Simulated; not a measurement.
# Does relaxation matter for the field gradients of BiHSe₂O₆?

Start: a refined structure from the COD, taken as it stands.

```cif
data_BiHSe2O6
_symmetry_space_group_name_H-M 'Cc'
_symmetry_Int_Tables_number 9
_cell_length_a 5.5407
_cell_length_b 6.6746
_cell_length_c 15.4756
_cell_angle_alpha 90.000
_cell_angle_beta 90.003
_cell_angle_gamma 90.000
loop_
_atom_site_label
_atom_site_type_symbol
_atom_site_symmetry_multiplicity
_atom_site_Wyckoff_symbol
_atom_site_fract_x
_atom_site_fract_y
_atom_site_fract_z
Bi Bi 4 a 0.7615 0.2088 0.4199
H H 4 a 0.7826 0.0363 0.6323
Se5 Se 4 a 0.2609 0.2478 0.5689
Se7 Se 4 a 0.2611 0.1210 0.2897
O9 O 4 a 0.4920 0.3510 0.5118
O11 O 4 a 0.5390 0.8410 0.5139
O13 O 4 a 0.7590 0.9240 0.6523
O15 O 4 a 0.5420 0.2260 0.2830
O17 O 4 a 0.2630 0.0280 0.3924
O19 O 4 a 0.5490 0.7900 0.3120
```

One atom of each set is listed; the run and its k-mesh use a cell of 20 atoms with edges of 4.34, 4.34, 15.48 Å.

The numbers come from a DFT calculation (PBE, plane waves and PAW, scalar-relativistic, 420 eV cutoff, Γ-centred 5×5×2 k-points, Fermi–Dirac smearing 0.02 eV).

The largest force at the start is 13 eV/Å. Relaxing the ions at fixed cell moves them by 0.747 Å at most (atom 4, H) and 0.420 Å rms.

```tsv
site	moved (Å)	first shell before	first shell after	V_zz before (10²¹ V/m²)	η before
Bi	0.176	5 O at 2.17–2.45 Å	5 O at 2.19–2.49 Å	-31.9	0.17
H	0.747	1 O at 0.82 Å	1 O at 1.01 Å	12.01	0.05
Se5	0.313	3 O at 1.62–1.75 Å	3 O at 1.70–1.79 Å	-38.7	0.37
Se7	0.158	3 O at 1.67–1.71 Å	3 O at 1.71–1.78 Å	-34.8	0.34
O9	0.286	1 Se at 1.70 Å, 1 Bi at 2.27 Å, angle 131°	1 Se at 1.70 Å	13.37	0.33
O11	0.674	1 Se at 1.62 Å, 1 Bi at 2.29 Å, angle 134°	1 Se at 1.72 Å; also 1 H at 1.68 Å	12.45	0.22
O13	0.557	1 H at 0.82 Å, 1 Se at 1.75 Å, angle 110°	1 H at 1.01 Å, 1 Se at 1.79 Å, angle 108°	13.79	0.77
O15	0.342	1 Se at 1.71 Å	1 Se at 1.72 Å	12.33	0.53
O17	0.166	1 Se at 1.71 Å, 1 Bi at 2.17 Å, angle 123°	1 Se at 1.78 Å, 1 Bi at 2.19 Å, angle 115°	12.32	0.55
O19	0.253	1 Se at 1.67 Å	1 Se at 1.71 Å	12.17	0.45
```

(1) What are V_zz and η after the relaxation?

## Answers

(1) 

```csv
site,V_zz after,η after,change of V_zz
Bi,-39.3,0.07,-7.37
H,2.60,0.12,-9.41
Se5,-34.3,0.26,+4.34
Se7,-33.1,0.23,+1.73
O9,14.42,0.27,+1.05
O11,13.41,0.24,+0.96
O13,13.04,0.94,-0.75
O15,12.65,0.56,+0.32
O17,12.85,0.50,+0.53
O19,12.76,0.56,+0.59
```

The largest change of V_zz is on H, from 12.01 to 2.60. The whole tensor moves most on Se5, by 18.14 along its most changed direction. In per cent, |V_zz| changes by +23 on Bi, -78 on H, -11 to -5 on Se, -5 to +8 on O (all sites that start above 0.5). Where |V_zz| stays above 0.1 and the axes keep their order, η moves most on O13, from 0.77 to 0.94. On O11 V_xx and V_yy change places (or their axes turn by over 50°), so the two values of η hide a larger change. The bond to hydrogen gets longer (H–O from 0.82 to 1.01 Å), and the gradient at hydrogen falls steeply with it. X-ray refinement places hydrogen too near its partner. Forces this large mark an entry whose positions are poorly determined or wrongly transcribed.

Spin–orbit coupling is left out, which by the program's warning shifts gradients at and beside heavy atoms such as Bi by some per cent, and by up to a factor of two.
Before: The database positions are far from the calculated equilibrium, so these values describe the entry as written and may be far from the real compound's.
After: The database positions were far from equilibrium, so the relaxed structure may not be the compound's real one.

Cost: of two timed runs behind this (inputs of 20 atoms), the shorter took 98 s of wall time and the longer 15 min, on one thread of Arm Neoverse V1. Launch command: `dft run input.yaml --threads 1 --pin off --max-ram 3072MiB --backend cpu --events-out ev --progress --plain --runs-dir out`. The hosts were shared, and the program was a development build.
